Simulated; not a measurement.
# FeSb (P6_3/mmc): notebook

Runs on FeSb. Level: PBE. Tasks: phonons, elastic constants.

All numbers are computed with an electronic-structure code; they aren't measurements. Logs are shortened: lines on timing, memory, paths and dates and some standing lists are left out, and cuts for length are marked.

## 1. Starting point

Symmetry: P6_3/mmc, No. 194, hexagonal system. The conventional cell has a = 4.060 Å, b = 4.060 Å, c = 5.130 Å, α = 90.00°, β = 90.00°, γ = 120.00°. Around Sb (site symmetry -6m2) lie 6 Fe at 2.67 Å. Fe (site symmetry -3m) is surrounded by 2 Fe at 2.56 Å and 6 Sb at 2.67 Å.

## 2. Phonons, PBE, collinear spin, ferromagnetic start

Contents of input.yaml:

```yaml
crystal:
  lattice:
    - [4.06, 0.0, 0.0]
    - [-2.03, 3.5160631394, 0.0]
    - [0.0, 0.0, 5.13]
  atoms:
    - { symbol: Sb, position: [0.6666666667, 0.3333333333, 0.75] }
    - { symbol: Sb, position: [0.3333333333, 0.6666666667, 0.25] }
    - { symbol: Fe, position: [0.0, 0.0, 0.5], spin: 3.0 }
    - { symbol: Fe, position: [0.0, 0.0, 0.0], spin: 3.0 }
hamiltonian:
  xc: pbe
  pseudopotentials: { kind: paw }
magnetization:
  spin_polarized: true
kpoints:
  mp_grid: { grid: [6, 6, 4] }
scf:
  occupations: { method: fermi_dirac, width: 0.05 }
phonons:
  method: dfpt
```

Potentials or basis: built-in PAW.

Launch:

```
$ dft run input.yaml --threads 2 --pin off --max-ram 5632MiB --backend cpu --events-out ev --progress --plain --runs-dir out
```

Log:

```text
Warning: RAYON_NUM_THREADS=2 ignored (pool sized by the plan → 2); use --threads N
Engine: dft, x86_64-unknown-linux-gnu
Pseudopotentials: kind: paw
Pseudopotential: Sb, paw, valence charge 15, recommended cutoff 420 eV (normal), Sb.paw
Pseudopotential: Fe, paw, valence charge 16, recommended cutoff 420 eV (normal), Fe.paw
Functional definition: PBE
  parameter kappa = 0.804
  parameter beta = 0.06672455060314922
  exchange = pbe_x(kappa = kappa, mu = beta*pi^2/3)
  correlation = pbe_c(beta = beta)
Crystal: 4 atoms, lattice volume = 73.232 Å³
Basis set: ecut = 420 eV, 1421 PW (Γ), exchange–correlation on 60×60×72 points (8 copies of the dense FFT grid, shifted against one another)
Bands: 41, of which v1, the nominal top of the filled ones, is band 31 counted from 1 (30 counted from 0)
Symmetry: 24 space group operations
Space group: P63/mmc (ITA 194), of the structure as read, at distance tolerance 4.2e-5 Å
Magnetic group: BNS 194.263 (UNI 1493), of the structure as read, at distance tolerance 4.2e-5 Å
k-points: 21 of 144
Non-local potential: Sb, projectors of the file, l = 0: 2, l = 1: 2, l = 2: 2, l = 3: 2
Non-local potential: Fe, projectors of the file, l = 0: 3, l = 1: 2, l = 2: 3, l = 3: 1
PAW form: soft (Blöchl's): semilocal exchange-correlation on the pseudo side does not see the compensation charge
PAW one-centre angular grid: Sb, 590 points (default); XC on 64 Gauss nodes
PAW one-centre angular grid: Fe, 590 points (default); XC on 64 Gauss nodes
Initial density: superposition of atomic densities (chi_scale 0.1, normalization cell)
Starting moments: Σ|m| = 6 μB on 2 of 4 sites
Initial wavefunctions: pseudopotential atomic-orbital guess
Functional: x = pbe(κ = 0.804, μ = 0.2195149727645171), c = pbe(β = 0.06672455060314922)
SCF 1 converged in 14 iterations: F = -21929.795572 eV  dr2 = 4.70e-9
a single point of the input's cell can leave the moments in the input for a lower state (scf.lower_state_search): this run first made a single point of its cell. This run's own SCFs start from the density of the state that the single point found, with the moments in the input. The single point stayed on the moments in the input.
k-points: 47 of 144 (irreducible under 2 space group operations, time reversal used)
Initial density: read from a saved state, or passed on in memory by an earlier SCF of this step, an earlier step, the calling program or the single point that the run made first
Stability of the state it starts from, as read at its close in the collinear treatment: not read negative (Ritz values of 1 − χ₀K, real part plus size of imaginary part, from 0.68 to 0.94, by its mixing steps under the symmetry group of the SCF that read it); its run was given moments
Starting moments: Σ|m| = 6 μB on 2 of 4 sites; this step starts from the density that it was given
iter 1 solved again at ethr=9.46e-8 eV; its pass at ethr=3.10e-3 eV (dr2=5.87e-5 eV) is discarded
SCF iter   1: F=—  HF=-21929.795575 eV  |F-HF|=—  |Δ(HF+E_count)|=         —  Δρ=6.95e-7 (↑4.64e-7 ↓6.95e-7)  dr2=8.45e-10  dr2_m=2.86e-11  M=3.054 μB ∫|m|=3.676 μB  β_m=0.65  ethr=9.46e-8  ⟨swp⟩=3.4  Hψ=25244  notcnv=0
eigensolver tolerance schedule: the retry pair's looser diagonalisation over-reported the residual by 69389.48 of it (diagonalisation noise at an unbounded share of the residual, at the tolerance the schedule requests for it); recorded, not acted on — ethr = c·dr2/N_el stays at c = 1.0e-1
preconditioner: auto → Kerker (q_TF=auto, 2.344 Å⁻¹)  [metal: Δε(μ)=0.015 eV  Ē_g=18.857 eV  σ=0.050 eV  W_gap=0.07  n_scr=20 (ndim 8)  ℏωp=29.4 eV  f_vac=0.005  D(μ)=4.54/eV (n_scr^D=52)]
spin=Collinear: Kerker preconditioning applied to the charge; magnetization (m = ρ↑ − ρ↓) channel mixes plain (no charge-response kernel on spin).
SCF iter   2: F=—  HF=-21929.795572 eV  |F-HF|=—  |Δ(HF+E_count)|=   3.04e-6  Δρ=4.25e-7 (↑4.25e-7 ↓4.03e-7)  dr2=1.65e-10  dr2_m=4.19e-11  M=3.054 μB ∫|m|=3.676 μB  β_m=0.41  ethr=1.36e-12  ⟨swp⟩=3.4  Hψ=9543  notcnv=0
SCF iter   3: F=—  HF=-21929.795572 eV  |F-HF|=—  |Δ(HF+E_count)|=  7.64e-11  Δρ=3.27e-7 (↑1.99e-7 ↓3.27e-7)  dr2=8.88e-11  dr2_m=2.10e-11  M=3.054 μB ∫|m|=3.676 μB  β_m=0.70  ethr=1.00e-12  ⟨swp⟩=1.1  Hψ=4023  notcnv=0
SCF iter   4: F=—  HF=-21929.795572 eV  |F-HF|=—  |Δ(HF+E_count)|=  4.00e-11  Δρ=3.11e-7 (↑3.11e-7 ↓1.90e-7)  dr2=8.46e-11  dr2_m=6.53e-12  M=3.054 μB ∫|m|=3.676 μB  β_m=0.53  ethr=1.00e-12  ⟨swp⟩=2.0  Hψ=6023  notcnv=0
SCF iter   5: F=—  HF=-21929.795572 eV  |F-HF|=—  |Δ(HF+E_count)|=  3.64e-11  Δρ=1.39e-7 (↑1.39e-7 ↓1.19e-7)  dr2=2.37e-11  dr2_m=1.41e-12  M=3.054 μB ∫|m|=3.676 μB  β_m=0.77  ethr=1.00e-12  ⟨swp⟩=1.0  Hψ=3854  notcnv=0
SCF iter   6: F=—  HF=-21929.795572 eV  |F-HF|=—  |Δ(HF+E_count)|=    0.00e0  Δρ=2.81e-8 (↑2.50e-8 ↓2.81e-8)  dr2=1.03e-12  dr2_m=1.72e-14  M=3.054 μB ∫|m|=3.676 μB  β_m=0.85  ethr=1.00e-12  ⟨swp⟩=1.0  Hψ=3854  notcnv=0
SCF iter   7: F=-21929.795572 eV  HF=-21929.795572 eV  |F-HF|=1.09e-11  |Δ(HF+E_count)|=  7.28e-12  Δρ=3.43e-8 (↑2.39e-8 ↓3.43e-8)  dr2=2.39e-12  dr2_m=2.55e-14  M=3.054 μB ∫|m|=3.676 μB  ethr=1.00e-12  ⟨swp⟩=3.9  Hψ=13043  notcnv=0
SCF 2 converged in 7 iterations: F = -21929.795572 eV  dr2 = 2.39e-12
DFPT response loops at Γ: preconditioner auto → Kerker (q_TF=auto, 2.654 Å⁻¹) (partly filled bands, converged f_vac=0.005); β = 1.00, the filter's whole step (`scf.mixing.beta` (0.30) is not read by the response loops under this deck's `scf.mixing.preconditioner`; to damp them name `kerker` or `kerker_dos`, under which they read `scf.mixing.beta`, and type it under 1.00, their step now; both keys bind the ground state too); Broyden in place of MSR1
SCF converged after 7 iterations
Magnetization: 3.0539 μB (32.5270 up, 29.4730 down)
Absolute magnetization: 3.6778 μB (∫|ρ↑−ρ↓|, with the PAW one-centre terms)
Spin contamination: 0.1182 ħ² per cell (⟨S²⟩ above its minimum at these occupations)
Per-site moments (μB) at R_I (Å): [(-0.0675992648212039, 1.1021811334739477), (-0.0675992648212041, 1.102181133473948), (1.6459138720662716, 1.0580625), (1.6459138720662707, 1.0580625)]
Free energy (F): -21929.795572 eV
Harris-Foulkes:  -21929.795572 eV  (|F-HF|=1.09e-11)
Internal energy: -21929.759045 eV  (E = F + TS)
E sigma→0 (E₀):  -21929.777308 eV
Entropy (-TS):   -0.036526 eV (-9.132 meV/atom)
Fermi energy:    14.277647 eV
--- Per-component energies (eV) ---
  E_band       = -762.882053
  E_kinetic    = 1120.117258
  E_local      = -7976.585022  (includes V_loc(G=0)·N_el)
  E_nonlocal   = 1168.332273
  E_hartree    = 3510.474529
  E_xc         = -512.648663
  E_vxc        = -496.422132  (∫ρ·V_xc dr)
  E_paw        = -11890.471547  (= ΣΔE_a)
  E_vpaw       = -1599.275039  (= ΣTr[D̂ρ^β])
  E_aug_tail   = 0.001692  (compensation charges beyond the density's cutoff)
  E_ewald      = -7348.979566
  E_smearing   = -0.036526  (= −TS)
  E_closure    = -0.000000  (closes the sum)
  Σ components = -21929.795572   (vs F -21929.795572, Δ=0.00e0)
--- Band table (eV; the first three rows and the last of 94) ---
  k-point 0 ↑: bands = ["-73.2932", "-73.2727", "-39.6398", "-39.4542", "-39.2821", "-39.2821", "-39.2627", "-39.2627", "-14.7127", "-14.7127", "-14.6977", "-14.6823", "-14.6604", "-14.6604", "-14.6343", "-14.6343", "-14.6326", "-14.6326", "1.9865", "6.3188", "8.6850", "10.4564", "10.4564", "11.2745", "11.7582", "11.7582", "12.6198", "12.6198", "13.1975", "13.1975", "14.9049", "14.9049", "15.0135", "17.0874", "17.0874", "17.3065", "18.1504", "19.7005", "20.7102", "20.7102", "22.5389"]
  k-point 1 ↑: bands = ["-73.2902", "-73.2757", "-39.6129", "-39.4815", "-39.2793", "-39.2793", "-39.2656", "-39.2656", "-14.7072", "-14.7072", "-14.6952", "-14.6843", "-14.6722", "-14.6722", "-14.6308", "-14.6308", "-14.6300", "-14.6300", "2.3356", "4.9580", "10.3167", "10.6835", "10.6835", "11.5311", "11.9207", "11.9207", "12.1661", "12.1661", "12.8328", "12.8328", "14.5545", "15.6191", "15.6191", "16.6923", "17.0234", "17.0234", "18.0752", "20.1258", "20.2581", "20.2581", "21.2758"]
  k-point 2 ↑: bands = ["-73.2830", "-73.2830", "-39.5474", "-39.5474", "-39.2724", "-39.2724", "-39.2724", "-39.2724", "-14.6920", "-14.6920", "-14.6920", "-14.6920", "-14.6895", "-14.6895", "-14.6282", "-14.6282", "-14.6282", "-14.6282", "3.3606", "3.3606", "11.3163", "11.3163", "11.3163", "11.3163", "11.8227", "11.8227", "12.3384", "12.3384", "12.3384", "12.3384", "14.6926", "14.6926", "16.6017", "16.6017", "16.6017", "16.6017", "19.7477", "19.7477", "20.1689", "20.1689", "20.1689"]
  k-point 46 ↓: bands = ["-71.4383", "-71.4230", "-37.6723", "-37.5391", "-37.5384", "-37.5287", "-37.5240", "-37.5236", "-14.7295", "-14.7198", "-14.7155", "-14.6969", "-14.6906", "-14.6812", "-14.6551", "-14.6484", "-14.6461", "-14.6417", "4.1565", "5.1641", "8.8382", "9.7866", "10.5522", "11.7574", "12.4126", "12.7280", "13.0423", "13.8990", "13.9945", "14.3053", "14.5160", "14.9105", "15.1500", "15.7896", "16.6416", "18.0967", "19.9609", "20.5071", "21.1467", "22.7400", "23.5096"]
--- Phonons (Γ-DFPT): 4 representative perturbations + reference, on 47 of 144 k-points (Σ response iterations 13) ---
  k mesh reduced under 2 symmetry operations, with k and −k counted as one. Each operation leaves every solved perturbation unchanged. A smaller set is not used because it would not reduce the number of displacements times k-points to solve
  ASR residual: 9.007e-4 → 0.000e0 eV/Å²; symmetrization residual: 1.687e-5 eV/Å²
  ASR residual per site (eV/Å²): 1.91e-5 1.91e-5 9.01e-4 9.01e-4
  Γ frequencies (cm⁻¹): 0.00 0.00 0.00 108.02 128.57 128.57 140.43 183.98 183.98 209.00 213.70 213.70
  non-analytic LO–TO correction: not included (Born effective charges unavailable; polar crystals: no LO–TO splitting at Γ)
```

Wall time 45 s (2 threads of Intel Xeon Platinum 8488C (Sapphire Rapids), shared host); peak memory 1.2 GiB.

What came out:

```yaml
Free_energy: -21929.7956 eV
Band_gap_on_the_k_mesh: none (metal or under the smearing width)
Net_moment: 3.05 μB per cell
Absolute_moment: 3.68 μB per cell
Site_moments: Sb -0.07; Fe +1.65 μB
Highest_phonon_frequency_at_Γ: 214 cm⁻¹
```

Phonon frequencies in cm⁻¹ (negative: imaginary):
```csv
q point,frequencies
"(0.000, 0.000, 0.000)",0 0 0 108 129 129 140 184 184 209 214 214
```

Caveat: only a ferromagnetic start was run, and an antiferromagnetic order may lie lower in energy.

## 3. Elastic constants, PBE, collinear spin, ferromagnetic start

input.yaml: that of step 2 with these lines changed.

```diff
@@ -19,3 +19,7 @@
   occupations: { method: fermi_dirac, width: 0.05 }
-phonons:
-  method: dfpt
+output:
+  forces: true
+  stress: true
+elastic:
+  mode: relaxed_ion
+  stencil: two_point
```

Potentials or basis: built-in PAW.

Launch:

```
$ dft run input.yaml --threads 2 --pin off --max-ram 5632MiB --backend cpu --events-out ev --progress --plain --runs-dir out
```

Run time: 49 s. Hardware: 2 threads of Intel Xeon Platinum 8488C (Sapphire Rapids), shared host; peak memory 0.64 GiB.

It converged, with:

```
Free energy            : -21929.7956 eV
Pressure               : -3.6 GPa
Band gap on the k mesh : none (metal or under the smearing width)
Net moment             : 3.05 μB per cell
Absolute moment        : 3.68 μB per cell
Site moments           : Sb -0.07; Fe +1.65 μB
Voigt bulk modulus     : 92 GPa
```

Stress tensor (GPa, compression positive):
```
-2.63  0.00  0.00
 0.00 -2.63  0.00
 0.00  0.00 -5.66
```

Levels at points of the mesh, in eV from the Fermi level:
Spin up:
```
             k point  band 30  band 31  band 32  band 33  band 34  band 35
  (0.00, 0.00, 0.00)    -1.08     0.63     0.63     0.74     2.81     2.81
 (0.00, 0.00, -0.50)    -1.94     0.41     0.41     2.32     2.32     2.32
 (0.00, -0.50, 0.00)    -1.38    -1.16    -1.08    -1.06    -0.10     1.87
(0.00, -0.50, -0.50)    -1.52    -1.51    -1.51     0.48     0.48     1.99
```
Spin down:
| k point | band 28 | band 29 | band 30 | band 31 | band 32 | band 33 |
| --- | --- | --- | --- | --- | --- | --- |
| (0.00, 0.00, 0.00) | -0.36 | 0.63 | 0.63 | 0.92 | 0.92 | 1.96 |
| (0.00, 0.00, -0.50) | -0.36 | -0.36 | -0.36 | 0.69 | 0.69 | 3.00 |
| (0.00, -0.50, 0.00) | -0.70 | -0.36 | 0.03 | 0.08 | 0.83 | 0.93 |
| (0.00, -0.50, -0.50) | -0.45 | -0.10 | -0.10 | -0.02 | -0.02 | 1.53 |

Elastic tensor in Voigt notation (GPa, in the Cartesian axes of the cell as first typed):
```
141  70  60   0   0   0
 70 141  60   0   0   0
 57  57 176   0   0   0
  0   0   0  75   0   0
  0   0   0   0  75   0
  0   0   0   0   0  36
```

Caveat: the cell is more than 3 GPa from zero pressure, which shifts response properties; elastic constants of metals need much finer meshes, so these are rough; only a ferromagnetic start was run, and an antiferromagnetic order may lie lower in energy. The run has no spin-orbit coupling, so splittings on Sb are missing.
